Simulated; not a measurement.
What does this script print? It uses the DFT code, driven from Python.

`run_vcrelax.py`
```python
# -*- coding: utf-8 -*-
import warnings

import dft as az
import numpy as np
from pymatgen.core import Lattice, Structure
from pymatgen.io.ase import AseAtomsAdaptor

def edges_and_angles(cell):
    cell = np.asarray(cell)
    a, b, c = np.linalg.norm(cell, axis=1)
    cosines = cell[1] @ cell[2] / (b * c), cell[0] @ cell[2] / (a * c), cell[0] @ cell[1] / (a * b)
    return (a, b, c, *np.degrees(np.arccos(cosines)))

warnings.simplefilter('ignore', az.DeckWarning)

pmg_structure = Structure(
    Lattice([[4.915926, 0.0, 0.0], [-2.457963, 4.257317, 0.0], [0.0, 0.0, 6.724324]]),
    ['Nb', 'Nb', 'Nb', 'Si', 'Si', 'Si', 'Ge', 'Ge', 'Ge'],
    [
        [0.003734, 0.501867, 0.5],
        [0.498133, 0.501867, 1 / 6],
        [0.498133, 0.996266, 5 / 6],
        [0.675362, 0.837681, 0.5],
        [0.162319, 0.837681, 1 / 6],
        [0.162319, 0.324638, 5 / 6],
        [0.323256, 0.161628, 0.5],
        [0.838372, 0.161628, 1 / 6],
        [0.838372, 0.676744, 5 / 6],
    ],
)
crystal = az.Crystal.from_ase(AseAtomsAdaptor.get_atoms(pmg_structure))

calc = (
    crystal.calculation()
    .functional('r2scan')
    .pseudopotentials('paw')
    .kpoints(spacing=0.32)
    .basis(650)
    .occupations('fermi_dirac', width=0.05)
    .relax(cell=True)
)
steps = []


def collect(event):
    if event['event'] == 'relax_step':
        steps.append(event['data'])


out = calc.session().plan().execute(on_event=collect)
data = out.report
for s in steps:
    flag = '' if s['accepted'] else '  (rejected)'
    print('step %2d  E = %.5f eV  largest force component = %.4f eV/A%s' % (s['step'], s['lagrangian_ev'], s['allowed_force_max_ev_ang'], flag))

first, last = steps[0], steps[-1]
symbols = [site.symbol for site in out.lattice.sites]
print(f'energy gained {first["lagrangian_ev"] - last["lagrangian_ev"]:.4f} eV in {len(steps) - 1} steps')
for label, vectors in (('before', first['cell_ang']), ('after', out.lattice.cell_ang)):
    print(label, 'a b c (A) {:.4f} {:.4f} {:.4f}  angles {:.2f} {:.2f} {:.2f}'.format(*edges_and_angles(vectors)), f' V = {abs(np.linalg.det(vectors)):.3f} A^3')
print('final stress xx yy zz (GPa, compression positive):', np.round(np.diag(data['stress_gpa']), 3) + 0.0)

print('atom   start x y z (A)              end x y z (A)')
for symbol, a, b in zip(symbols, first['positions_ang'], last['positions_ang']):
    print(f'{symbol:3s}', ' '.join(f'{v:8.4f}' for v in a), '  ', ' '.join(f'{v:8.4f}' for v in b))

print('relaxed fractional positions')
for site in out.lattice.sites:
    print(f'  {site.symbol:2s}', ' '.join(f'{v % 1:8.5f}' for v in np.round(site.position_frac, 5)))

for key in ('converged', 'n_iterations', 'n_electrons', 'n_kpoints', 'n_pw', 'n_symmetry_ops', 'free_energy_ev', 'fermi_energy_ev'):
    print(f'{key:18s} {data[key]}')
```

Output of `python run_vcrelax.py`:
```text
step  1  E = -28520.43754 eV  largest force component = 0.1310 eV/A
step  2  E = -28520.44998 eV  largest force component = 0.0364 eV/A
step  3  E = -28520.46763 eV  largest force component = 0.0142 eV/A
step  4  E = -28520.46769 eV  largest force component = 0.0040 eV/A
step  5  E = -28520.46734 eV  largest force component = 0.0040 eV/A
energy gained 0.0298 eV in 4 steps
before a b c (A) 4.9159 4.9159 6.7243  angles 90.00 90.00 120.00  V = 140.731 A^3
after a b c (A) 4.8956 4.8956 6.6626  angles 90.00 90.00 120.00  V = 138.287 A^3
final stress xx yy zz (GPa, compression positive): [-0.003 -0.003  0.007]
atom   start x y z (A)              end x y z (A)
Nb   -1.2152   2.1366   3.3622     -1.2088   2.1286   3.3313
Nb    1.2152   2.1366   1.1207      1.2088   2.1286   1.1104
Nb    0.0000   4.2414   5.6036      0.0000   4.2222   5.5521
Si    1.2610   3.5663   3.3622      1.2718   3.5608   3.3313
Si   -1.2610   3.5663   1.1207     -1.2718   3.5608   1.1104
Si    0.0000   1.3821   5.6036      0.0000   1.3579   5.5521
Ge    1.1918   0.6881   3.3622      1.1838   0.6835   3.3313
Ge    3.7241   0.6881   1.1207      3.7118   0.6835   1.1104
Ge    2.4580   2.8811   5.6036      2.4478   2.8727   5.5521
relaxed fractional positions
  Nb  0.00412  0.50206  0.50000
  Nb  0.49794  0.50206  0.16667
  Nb  0.49794  0.99588  0.83333
  Si  0.67973  0.83986  0.50000
  Si  0.16014  0.83986  0.16667
  Si  0.16014  0.32027  0.83333
  Ge  0.32242  0.16121  0.50000
  Ge  0.83879  0.16121  0.16667
  Ge  0.83879  0.67758  0.83333
converged          True
n_iterations       5
n_electrons        93.0
n_kpoints          12
n_pw               5265
n_symmetry_ops     6
free_energy_ev     -28520.467337972255
fermi_energy_ev    15.263969310371618
```

What to keep in mind:
- Absolute energies stand on the zero of these potentials, so only differences at equal settings mean something. A total without «per atom» is that of the whole cell that was run.
- The mesh is modest for a metal, so energies can be off by several to tens of meV an atom and pressures by half a GPa or more; differences at equal mesh fare better.
- The zero of the levels is a convention of the potentials, so an absolute Fermi energy is no work function.
- Energies along a relaxation are free energies. Rows at an unchanged volume are solved on a plane-wave basis chosen afresh for that cell, so the energy can jump there; the script counts such rows among its steps.
- The structure comes from a database of computed cells and needn't be a stable or known phase.
- Run time: 2.1 min on 1 thread of Arm Neoverse V1, on a shared host, peak memory 1.1 GiB.
